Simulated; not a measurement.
# CrN (P-6m2): notebook

Aim: see how the results for CrN move with the level of theory and the settings. Levels: r2SCAN, PBE. Tasks: single point, equation of state, phonons.

Program: an electronic-structure code. These are calculated values, not measurements. Logs are shortened: lines on timing, memory, paths and dates and some standing lists are left out, and cuts for length are marked.

## 1. The crystal as given

The structure is hexagonal, space group P-6m2 (No. 187). The conventional cell has a = 2.672 Å, b = 2.672 Å, c = 2.579 Å, α = 90.00°, β = 90.00°, γ = 120.00°. Around Cr (site symmetry -6m2) lie 6 N at 2.01 Å. Around N (site symmetry -6m2) lie 6 Cr at 2.01 Å.

The cell comes from a database or a generator and needn't be the stable form of this composition.

## 2. Single point, r2SCAN, collinear spin, ferromagnetic start, 7.49 Å³/atom (volume scaled by 0.94)

Contents of input.yaml:

```yaml
crystal:
  lattice:
    - [2.6172441252, 0.0, 0.0]
    - [-1.3086220626, 2.2665999003, 0.0]
    - [0.0, 0.0, 2.5262968163]
  atoms:
    - { symbol: Cr, position: [0.6666666667, 0.3333333333, 0.5], spin: 3.0 }
    - { symbol: "N", position: [0.3333333333, 0.6666666667, 0.0] }
hamiltonian:
  xc: r2scan
  pseudopotentials: { kind: paw }
magnetization:
  spin_polarized: true
kpoints:
  mp_grid: { grid: [11, 11, 10] }
scf:
  occupations: { method: fermi_dirac, width: 0.05 }
output:
  forces: true
  stress: true
  eigenvalues: true
```

Potentials or basis: built-in PAW.

The run is started by

```bash
$ dft run input.yaml --threads 2 --pin off --max-ram 5632MiB --backend cpu --events-out ev --progress --plain --runs-dir out
```

What it wrote:

```text
Warning: RAYON_NUM_THREADS=2 ignored (pool sized by the plan → 2); use --threads N
Engine: dft, aarch64-unknown-linux-gnu
Pseudopotentials: kind: paw
Pseudopotential: Cr, paw, valence charge 14, recommended cutoff 500 eV (meta_gga), Cr.paw
Pseudopotential: N, paw, valence charge 5, recommended cutoff 500 eV (meta_gga), N.paw
Functional definition: r2SCAN
  parameter k0 = 0.174
  parameter k1 = 0.065
  parameter a1 = 4.9479
  exchange = r2scan_x(k0 = k0, k1 = k1, a1 = a1)
  correlation = r2scan_c
Crystal: 2 atoms, lattice volume = 14.987 Å³
Basis set: ecut = 500 eV, 405 PW (Γ), exchange–correlation on 80×80×80 points (64 copies of the dense FFT grid, shifted against one another)
Bands: 15, of which v1, the nominal top of the filled ones, is band 10 counted from 1 (9 counted from 0)
Symmetry: 12 space group operations
Space group: P-6m2 (ITA 187), of the structure as read, at distance tolerance 2.5e-5 Å
Magnetic group: BNS 187.209 (UNI 1439), of the structure as read, at distance tolerance 2.5e-5 Å
k-points: 96 of 1210 (time reversal used)
Non-local potential: Cr, projectors of the file, l = 0: 3, l = 1: 2, l = 2: 3, l = 3: 1
Non-local potential: N, projectors of the file, l = 0: 2, l = 1: 2, l = 2: 1
PAW form: soft (Blöchl's): semilocal exchange-correlation on the pseudo side does not see the compensation charge
PAW frozen core: Cr, regenerated for the run's functional (the file was generated under x = pbe(κ = 0.804, μ = 0.2195149727645171), c = pbe(β = 0.06672455060314922))
PAW frozen core: N, regenerated for the run's functional (the file was generated under x = pbe(κ = 0.804, μ = 0.2195149727645171), c = pbe(β = 0.06672455060314922))
PAW one-centre angular grid: Cr, 590 points (default); XC on 160 Gauss nodes
PAW one-centre angular grid: N, 302 points (default); XC on 160 Gauss nodes
Initial density: superposition of atomic densities (chi_scale 0.1, normalization cell, long waves kept (reshape's long-wave potential 0.00 eV rms))
Starting moments: Σ|m| = 3 μB on 1 of 2 sites
Initial wavefunctions: pseudopotential atomic-orbital guess
Functional: x = r2scan, c = r2scan; τ floored in thin density (d = 2e-4 eV/Å³)
SCF iter   1: F=—  HF=-3768.837812 eV  |F-HF|=—  |Δ(HF+E_count)|=         —  Δρ=1.41e-1 (↑1.41e-1 ↓8.53e-2)  dr2=5.36e0  dr2_τ=1.63e-1  dr2_m=6.66e-1  M=1.650 μB ∫|m|=1.968 μB  β_m=0.67  ethr=3.10e-3  ⟨swp⟩=4.4  Hψ=12732  notcnv=0
Mixer restart at iter 1: flushing history
preconditioner: auto → none  [metal: Δε(μ)=0.006 eV  Ē_g=14.859 eV  σ=0.050 eV  W_gap=0.03  n_scr=8 (ndim 8)  ℏωp=31.8 eV  f_vac=0.000  D(μ)=2.46/eV (n_scr^D=40)  sad-step TF]
SCF iter   2: F=—  HF=-3767.921184 eV  |F-HF|=—  |Δ(HF+E_count)|=   9.17e-1  Δρ=7.06e-2 (↑7.06e-2 ↓4.63e-2)  dr2=1.46e0  dr2_τ=1.29e-2  dr2_m=1.66e-1  M=1.371 μB ∫|m|=1.822 μB  β_m=1.00  ethr=3.10e-3  ⟨swp⟩=2.7  Hψ=6641  notcnv=0  defer=167  κ⁻¹=1.0e0(r=1)
SCF iter   3: F=—  HF=-3767.783827 eV  |F-HF|=—  |Δ(HF+E_count)|=   1.37e-1  Δρ=2.35e-2 (↑1.92e-2 ↓2.35e-2)  dr2=8.39e-2  dr2_τ=4.56e-3  dr2_m=9.55e-3  M=1.025 μB ∫|m|=1.624 μB  β_m=1.00  ethr=3.10e-3  ⟨swp⟩=3.2  Hψ=6572  notcnv=0  defer=168  κ⁻¹=4.4e-2(r=2)
SCF iter   4: F=—  HF=-3769.677620 eV  |F-HF|=—  |Δ(HF+E_count)|=         —  Δρ=1.62e-1 (↑1.62e-1 ↓1.46e-1)  dr2=9.28e-2  dr2_τ=1.06e-1  dr2_m=3.25e0  M=-0.325 μB ∫|m|=0.325 μB  β_m=1.00  ethr=4.41e-4  ⟨swp⟩=2.5  Hψ=5403  notcnv=0  defer=157
Mixer restart at iter 4: flushing history
SCF iter   5: F=—  HF=-3768.504558 eV  |F-HF|=—  |Δ(HF+E_count)|=    1.17e0  Δρ=3.03e-2 (↑2.70e-2 ↓3.03e-2)  dr2=4.18e-1  dr2_τ=3.96e-3  dr2_m=2.89e-3  M=-0.250 μB ∫|m|=0.300 μB  β_m=1.00  ethr=2.63e-4  ⟨swp⟩=3.5  Hψ=6843  notcnv=0  defer=154
SCF iter   6: F=—  HF=-3768.439127 eV  |F-HF|=—  |Δ(HF+E_count)|=   6.54e-2  Δρ=5.59e-3 (↑5.59e-3 ↓4.03e-3)  dr2=1.15e-2  dr2_τ=9.65e-4  dr2_m=3.09e-4  M=-0.233 μB ∫|m|=0.304 μB  β_m=1.00  ethr=2.63e-4  ⟨swp⟩=3.3  Hψ=7740  notcnv=0  defer=30  κ⁻¹=1.0e0(r=1)
SCF iter   7: F=—  HF=-3768.441126 eV  |F-HF|=—  |Δ(HF+E_count)|=   2.00e-3  Δρ=2.36e-3 (↑1.99e-3 ↓2.36e-3)  dr2=2.00e-3  dr2_τ=2.76e-5  dr2_m=9.39e-5  M=-0.236 μB ∫|m|=0.316 μB  β_m=1.00  ethr=6.06e-5  ⟨swp⟩=2.4  Hψ=4722  notcnv=0  defer=31  κ⁻¹=7.8e-3(r=2)
SCF iter   8: F=—  HF=-3768.441840 eV  |F-HF|=—  |Δ(HF+E_count)|=   7.14e-4  Δρ=1.79e-3 (↑1.15e-3 ↓1.79e-3)  dr2=4.27e-4  dr2_τ=1.32e-5  dr2_m=1.88e-4  M=-0.248 μB ∫|m|=0.335 μB  β_m=1.00  ethr=1.05e-5  ⟨swp⟩=2.0  Hψ=3758  notcnv=0  defer=31  κ⁻¹=8.9e-4(r=3)
SCF iter   9: F=—  HF=-3768.442501 eV  |F-HF|=—  |Δ(HF+E_count)|=   6.61e-4  Δρ=1.22e-3 (↑8.72e-4 ↓1.22e-3)  dr2=9.01e-5  dr2_τ=5.60e-6  dr2_m=1.31e-4  M=-0.264 μB ∫|m|=0.357 μB  β_m=1.00  ethr=2.25e-6  ⟨swp⟩=2.0  Hψ=4373  notcnv=0  defer=31  κ⁻¹=7.1e-5(r=4)
SCF iter  10: F=—  HF=-3768.442810 eV  |F-HF|=—  |Δ(HF+E_count)|=   3.09e-4  Δρ=2.37e-4 (↑2.29e-4 ↓2.37e-4)  dr2=3.85e-6  dr2_τ=3.05e-7  dr2_m=5.20e-6  M=-0.286 μB ∫|m|=0.388 μB  β_m=1.00  ethr=4.74e-7  ⟨swp⟩=2.0  Hψ=4750  notcnv=0  defer=31  κ⁻¹=3.2e-6(r=5)
SCF iter  11: F=—  HF=-3768.442900 eV  |F-HF|=—  |Δ(HF+E_count)|=   9.01e-5  Δρ=1.03e-4 (↑1.03e-4 ↓9.09e-5)  dr2=1.09e-6  dr2_τ=4.26e-8  dr2_m=5.51e-7  M=-0.289 μB ∫|m|=0.392 μB  β_m=1.00  ethr=2.03e-8  ⟨swp⟩=2.2  Hψ=4797  notcnv=0  defer=31  κ⁻¹=1.1e-6(r=6)
SCF iter  12: F=—  HF=-3768.442933 eV  |F-HF|=—  |Δ(HF+E_count)|=   3.26e-5  Δρ=5.36e-5 (↑4.50e-5 ↓5.36e-5)  dr2=3.77e-7  dr2_τ=1.67e-8  dr2_m=6.18e-8  M=-0.290 μB ∫|m|=0.394 μB  β_m=1.00  ethr=5.71e-9  ⟨swp⟩=2.1  Hψ=4787  notcnv=0  defer=31  κ⁻¹=7.9e-7(r=7)
SCF iter  13: F=—  HF=-3768.442951 eV  |F-HF|=—  |Δ(HF+E_count)|=   1.77e-5  Δρ=2.42e-5 (↑2.42e-5 ↓2.18e-5)  dr2=4.01e-8  dr2_τ=2.07e-9  dr2_m=3.78e-8  M=-0.290 μB ∫|m|=0.393 μB  β_m=1.00  ethr=1.99e-9  ⟨swp⟩=2.1  Hψ=4789  notcnv=0  defer=31  κ⁻¹=4.9e-8(r=8)
SCF iter  14: F=—  HF=-3768.442954 eV  |F-HF|=—  |Δ(HF+E_count)|=   3.69e-6  Δρ=1.31e-5 (↑1.31e-5 ↓1.11e-5)  dr2=7.41e-9  dr2_τ=6.80e-10  dr2_m=1.38e-8  M=-0.290 μB ∫|m|=0.393 μB  β_m=1.00  ethr=2.11e-10  ⟨swp⟩=3.0  Hψ=5300  notcnv=0  defer=31  κ⁻¹=4.7e-7(r=8)
SCF iter  15: F=—  HF=-3768.442955 eV  |F-HF|=—  |Δ(HF+E_count)|=   1.33e-7  Δρ=1.23e-5 (↑1.23e-5 ↓9.88e-6)  dr2=5.73e-9  dr2_τ=6.13e-10  dr2_m=1.31e-8  M=-0.290 μB ∫|m|=0.394 μB  β_m=1.00  ethr=3.90e-11  ⟨swp⟩=2.1  Hψ=4791  notcnv=0  defer=31  κ⁻¹=4.2e-7(r=8)
SCF iter  16: F=—  HF=-3768.442955 eV  |F-HF|=—  |Δ(HF+E_count)|=   5.79e-8  Δρ=6.72e-6 (↑6.72e-6 ↓4.49e-6)  dr2=2.07e-9  dr2_τ=1.67e-10  dr2_m=3.49e-9  M=-0.291 μB ∫|m|=0.395 μB  β_m=1.00  ethr=3.02e-11  ⟨swp⟩=2.4  Hψ=4863  notcnv=0  defer=31  κ⁻¹=5.8e-7(r=8)
SCF iter  17: F=—  HF=-3768.442955 eV  |F-HF|=—  |Δ(HF+E_count)|=   1.23e-8  Δρ=6.89e-6 (↑4.60e-6 ↓6.89e-6)  dr2=1.10e-9  dr2_τ=2.06e-10  dr2_m=4.46e-9  M=-0.291 μB ∫|m|=0.395 μB  β_m=1.00  ethr=1.09e-11  ⟨swp⟩=2.2  Hψ=9537  notcnv=0  κ⁻¹=6.0e-7(r=8)
SCF iter  18: F=—  HF=-3768.442955 eV  |F-HF|=—  |Δ(HF+E_count)|=   6.56e-9  Δρ=4.79e-6 (↑2.40e-6 ↓4.79e-6)  dr2=1.21e-9  dr2_τ=8.26e-11  dr2_m=1.72e-9  M=-0.291 μB ∫|m|=0.395 μB  β_m=1.00  ethr=5.78e-12  ⟨swp⟩=3.0  Hψ=6454  notcnv=0  κ⁻¹=2.8e-6(r=8)
SCF iter  19: F=-3768.442955 eV  HF=-3768.442955 eV  |F-HF|=5.05e-11  |Δ(HF+E_count)|=   3.19e-9  Δρ=7.63e-7 (↑2.64e-7 ↓7.63e-7)  dr2=1.46e-10  dr2_τ=2.67e-12  dr2_m=1.22e-11  M=-0.291 μB ∫|m|=0.395 μB  ethr=5.78e-12  ⟨swp⟩=3.0  Hψ=6944  notcnv=0
SCF 1 converged in 19 iterations: F = -3768.442955 eV  dr2 = 1.46e-10
this state was not tested for a lower state beside it, because the mixer in use, unlike msr1, does not test its closes by its own steps (another_mixer; see scf.mixing.algorithm and scf.lower_state_search)
SCF converged after 19 iterations
Magnetization: -0.2912 μB (9.3544 up, 9.6456 down)
Absolute magnetization: 0.3947 μB (∫|ρ↑−ρ↓|, with the PAW one-centre terms)
Spin contamination: 0.0057 ħ² per cell (⟨S²⟩ above its minimum at these occupations)
Per-site moments (μB) at R_I (Å): [(-0.3002344698983296, 0.8124120395199768), (0.04675584841483528, 0.8124120395199768)]
Free energy (F): -3768.442955 eV
Harris-Foulkes:  -3768.442955 eV  (|F-HF|=5.05e-11)
Internal energy: -3768.433898 eV  (E = F + TS)
E sigma→0 (E₀):  -3768.438426 eV
Entropy (-TS):   -0.009057 eV (-4.529 meV/atom)
Fermi energy:    21.271696 eV
--- Per-component energies (eV) ---
  E_band       = -105.095540
  E_kinetic    = 481.521600
  E_local      = -1242.858905  (includes V_loc(G=0)·N_el)
  E_nonlocal   = 124.680469
  E_hartree    = 534.514016
  E_xc         = -199.596701
  E_vxc        = -287.949604  (∫ρ·V_xc dr)
  E_paw        = -1331.620621  (= ΣΔE_a)
  E_vpaw       = -266.950106  (= ΣTr[D̂ρ^β])
  E_aug_tail   = 0.000250  (compensation charges beyond the density's cutoff)
  E_vtau       = 17.432428  (kinetic-family band-sum trace: ∫τ·v_τ [+ j·A + Jᵃ·Aᵃ] dr)
  E_ewald      = -2134.772114
  E_core_change = -0.301892  (= ΣΔE_core)
  E_smearing   = -0.009057  (= −TS)
  E_closure    = 0.000000  (closes the sum)
  Σ components = -3768.442955   (vs F -3768.442955, Δ=0.00e0)
--- Forces (eV/Å), atoms counted from 1 ---
  atom   1  Cr    -0.00000000    -0.00000000     0.00000000
  atom   2  N     -0.00000000     0.00000000     0.00000000
  max |Σ_I F_I| component: 2.21e-16 eV/Å
--- Stress (GPa, compression-positive) ---
       22.919772       0.000000      -0.000000
        0.000000      22.919772       0.000000
       -0.000000       0.000000      29.636647
  P = ⅓ Tr σ = 25.1587 GPa (251.587 kbar)
--- Band table (eV; the first three rows and the last of 192) ---
  k-point 0 ↑: bands = ["-54.2587", "-24.2951", "-24.0162", "-24.0162", "0.7495", "16.0036", "16.0036", "16.6647", "18.2638", "21.9307", "21.9307", "23.9274", "23.9274", "28.1056", "38.0184"]
  k-point 1 ↑: bands = ["-54.2511", "-24.3604", "-24.0105", "-24.0105", "0.9523", "15.8914", "16.1020", "16.1020", "18.7744", "21.5121", "21.5121", "24.0988", "24.0988", "28.3967", "38.3873"]
  k-point 2 ↑: bands = ["-54.2310", "-24.5293", "-23.9955", "-23.9955", "1.5209", "14.3573", "16.3663", "16.3663", "19.7188", "20.7364", "20.7364", "24.1939", "24.1939", "29.1499", "38.7027"]
  k-point 95 ↓: bands = ["-54.5610", "-25.2657", "-24.8960", "-24.7723", "4.2358", "11.7533", "12.9293", "15.8956", "19.3028", "22.2436", "22.9169", "24.0594", "25.9094", "30.0839", "34.8059"]
```

Run time: 13 s. Hardware: 2 threads of Arm Neoverse V1, shared host; peak memory 0.37 GiB.

Results:

```yaml
Free_energy: -3768.4430 eV
Pressure: 25.2 GPa
Band_gap_on_the_k_mesh: none (metal or under the smearing width)
Net_moment: -0.29 μB per cell
Absolute_moment: 0.39 μB per cell
Site_moments: Cr -0.30; N +0.05 μB
```

Caveat: the magnetic or orbital state may not be the lowest; the PAW data sets come from PBE, with cores solved anew for the run's functional, which leaves a small shift of forces and pressure; the starting moments weren't kept.

## 3. Single point, r2SCAN, collinear spin, ferromagnetic start, 7.65 Å³/atom (volume scaled by 0.96)

Edit input.yaml of step 2 so:

```diff
@@ -2,5 +2,5 @@
   lattice:
-    - [2.6172441252, 0.0, 0.0]
-    - [-1.3086220626, 2.2665999003, 0.0]
-    - [0.0, 0.0, 2.5262968163]
+    - [2.6356760291, 0.0, 0.0]
+    - [-1.3178380146, 2.2825623974, 0.0]
+    - [0.0, 0.0, 2.5440882252]
   atoms:
@@ -21 +21,5 @@
   eigenvalues: true
+  write_density: true
+  write_potential: true
+  elf: true
+  volumetric_format: npy
```

Potentials or basis: built-in PAW.

The run is started by

```bash
$ dft run input.yaml --threads 2 --pin off --max-ram 5632MiB --backend cpu --events-out ev --progress --plain --runs-dir out
```

Wall time 16 s (2 threads of Arm Neoverse V1, shared host); peak memory 0.38 GiB.

Results (log left out):

```
Free energy            : -3768.4833 eV
Pressure               : 15.6 GPa
Band gap on the k mesh : none (metal or under the smearing width)
Net moment             : -0.34 μB per cell
Absolute moment        : 0.46 μB per cell
Site moments           : Cr -0.35; N +0.06 μB
```

Caveat: the magnetic or orbital state may not be the lowest; the PAW data sets come from PBE, with cores solved anew for the run's functional, which leaves a small shift of forces and pressure.

## 4. Single point, r2SCAN, collinear spin, ferromagnetic start, 7.81 Å³/atom (volume scaled by 0.98)

Edit input.yaml of step 3 so:

```diff
@@ -2,5 +2,5 @@
   lattice:
-    - [2.6356760291, 0.0, 0.0]
-    - [-1.3178380146, 2.2825623974, 0.0]
-    - [0.0, 0.0, 2.5440882252]
+    - [2.6538536796, 0.0, 0.0]
+    - [-1.3269268398, 2.2983047045, 0.0]
+    - [0.0, 0.0, 2.5616342157]
   atoms:
@@ -21,5 +21 @@
   eigenvalues: true
-  write_density: true
-  write_potential: true
-  elf: true
-  volumetric_format: npy
```

The run is started by

```bash
$ dft run input.yaml --threads 2 --pin off --max-ram 5632MiB --backend cpu --events-out ev --progress --plain --runs-dir out
```

Run time: 14 s. Hardware: 2 threads of Arm Neoverse V1, shared host; peak memory 0.37 GiB.

The run converged. Its results:

```yaml
Free_energy: -3768.5056 eV
Pressure: 7.0 GPa
Band_gap_on_the_k_mesh: none (metal or under the smearing width)
Net_moment: -0.39 μB per cell
Absolute_moment: 0.54 μB per cell
Site_moments: Cr -0.41; N +0.07 μB
```

Caveat: the magnetic or orbital state may not be the lowest; the PAW data sets come from PBE, with cores solved anew for the run's functional, which leaves a small shift of forces and pressure.

## 5. Single point, r2SCAN, collinear spin, ferromagnetic start, 7.97 Å³/atom

Edit input.yaml of step 4 so:

```diff
@@ -2,5 +2,5 @@
   lattice:
-    - [2.6538536796, 0.0, 0.0]
-    - [-1.3269268398, 2.2983047045, 0.0]
-    - [0.0, 0.0, 2.5616342157]
+    - [2.6717856673, 0.0, 0.0]
+    - [-1.3358928337, 2.3138342614, 0.0]
+    - [0.0, 0.0, 2.57894308]
   atoms:
```

The run is started by

```bash
$ dft run input.yaml --threads 2 --pin off --max-ram 5632MiB --backend cpu --events-out ev --progress --plain --runs-dir out
```

It took 14 s on 2 threads of Arm Neoverse V1, shared host; peak memory 0.37 GiB.

Results (log left out):

| Item | Value |
| --- | --- |
| Free energy | -3768.5118 eV |
| Pressure | -0.6 GPa |
| Band gap on the k mesh | none (metal or under the smearing width) |
| Net moment | -0.45 μB per cell |
| Absolute moment | 0.62 μB per cell |
| Site moments | Cr -0.47; N +0.08 μB |

Caveat: the magnetic or orbital state may not be the lowest; a cell with one magnetic atom can't hold antiferromagnetic order, which such compounds often take; the PAW data sets come from PBE, with cores solved anew for the run's functional, which leaves a small shift of forces and pressure.

## 6. Single point, r2SCAN, collinear spin, ferromagnetic start, 8.13 Å³/atom (volume scaled by 1.02)

Edit input.yaml of step 5 so:

```diff
@@ -2,5 +2,5 @@
   lattice:
-    - [2.6717856673, 0.0, 0.0]
-    - [-1.3358928337, 2.3138342614, 0.0]
-    - [0.0, 0.0, 2.57894308]
+    - [2.6894801278, 0.0, 0.0]
+    - [-1.3447400639, 2.3291581137, 0.0]
+    - [0.0, 0.0, 2.596022671]
   atoms:
@@ -21 +21,5 @@
   eigenvalues: true
+  write_density: true
+  write_potential: true
+  elf: true
+  volumetric_format: npy
```

Potentials or basis: built-in PAW.

The run is started by

```bash
$ dft run input.yaml --threads 2 --pin off --max-ram 5632MiB --backend cpu --events-out ev --progress --plain --runs-dir out
```

It took 13 s on 2 threads of Arm Neoverse V1, shared host; peak memory 0.39 GiB.

It converged, with:

| Quantity | Value |
| --- | --- |
| Free energy | -3768.5039 eV |
| Pressure | -7.3 GPa |
| Band gap on the k mesh | none (metal or under the smearing width) |
| Net moment | 0.50 μB per cell |
| Absolute moment | 0.70 μB per cell |
| Site moments | Cr +0.53; N -0.09 μB |

Caveat: the magnetic or orbital state may not be the lowest; a cell with one magnetic atom can't hold antiferromagnetic order, which such compounds often take; the PAW data sets come from PBE, with cores solved anew for the run's functional, which leaves a small shift of forces and pressure.

## 7. Single point, r2SCAN, collinear spin, ferromagnetic start, 8.29 Å³/atom (volume scaled by 1.04)

Edit input.yaml of step 6 so:

```diff
@@ -2,5 +2,5 @@
   lattice:
-    - [2.6894801278, 0.0, 0.0]
-    - [-1.3447400639, 2.3291581137, 0.0]
-    - [0.0, 0.0, 2.596022671]
+    - [2.7069447738, 0.0, 0.0]
+    - [-1.353472387, 2.3442829408, 0.0]
+    - [0.0, 0.0, 2.6128804334]
   atoms:
@@ -21,5 +21 @@
   eigenvalues: true
-  write_density: true
-  write_potential: true
-  elf: true
-  volumetric_format: npy
```

The run is started by

```bash
$ dft run input.yaml --threads 2 --pin off --max-ram 5632MiB --backend cpu --events-out ev --progress --plain --runs-dir out
```

It took 14 s on 2 threads of Arm Neoverse V1, shared host; peak memory 0.38 GiB.

Results (log left out):

```
Free energy            : -3768.4833 eV
Pressure               : -13.2 GPa
Band gap on the k mesh : none (metal or under the smearing width)
Net moment             : -0.57 μB per cell
Absolute moment        : 0.80 μB per cell
Site moments           : Cr -0.61; N +0.10 μB
```

Caveat: the magnetic or orbital state may not be the lowest; a cell with one magnetic atom can't hold antiferromagnetic order, which such compounds often take; the PAW data sets come from PBE, with cores solved anew for the run's functional, which leaves a small shift of forces and pressure.

## 8. Single point, r2SCAN, collinear spin, ferromagnetic start, 8.45 Å³/atom (volume scaled by 1.06)

Edit input.yaml of step 7 so:

```diff
@@ -2,5 +2,5 @@
   lattice:
-    - [2.7069447738, 0.0, 0.0]
-    - [-1.353472387, 2.3442829408, 0.0]
-    - [0.0, 0.0, 2.6128804334]
+    - [2.7241869251, 0.0, 0.0]
+    - [-1.3620934626, 2.3592150819, 0.0]
+    - [0.0, 0.0, 2.6295234327]
   atoms:
```

The run is started by

```bash
$ dft run input.yaml --threads 2 --pin off --max-ram 5632MiB --backend cpu --events-out ev --progress --plain --runs-dir out
```

It took 15 s on 2 threads of Arm Neoverse V1, shared host; peak memory 0.38 GiB.

The run converged. Its results:

| Item | Value |
| --- | --- |
| Free energy | -3768.4521 eV |
| Pressure | -17.8 GPa |
| Band gap on the k mesh | none (metal or under the smearing width) |
| Net moment | 0.69 μB per cell |
| Absolute moment | 0.97 μB per cell |
| Site moments | Cr +0.74; N -0.12 μB |

Caveat: the magnetic or orbital state may not be the lowest; a cell with one magnetic atom can't hold antiferromagnetic order, which such compounds often take; the PAW data sets come from PBE, with cores solved anew for the run's functional, which leaves a small shift of forces and pressure.

## 9. Equation of state, r2SCAN, collinear spin, ferromagnetic start

Potentials or basis: built-in PAW.

No new run: the results of the series are fitted here.

Results:

- Equilibrium volume: 7.96 Å³/atom
- Bulk modulus at fixed shape and positions: 358 GPa
- Pressure derivative of the bulk modulus: 5.3 (rough: it moves with the points fitted)

Energy against volume, from the lowest point:
```
volume (Å³/atom)  energy (meV/atom)
           7.493              34.45
           7.653              14.28
           7.812               3.13
           7.972               0.00
           8.131               3.99
           8.290              14.27
           8.450              29.87
```

Caveat: the magnetic or orbital state may not be the lowest; the cell was scaled at fixed shape and fractional positions, which overstates the stiffness of a crystal with free parameters, most of all of layers and chains; the PAW data sets were made with another functional, which shifts forces and pressure a little.

(Continued in part 2 of 2.)
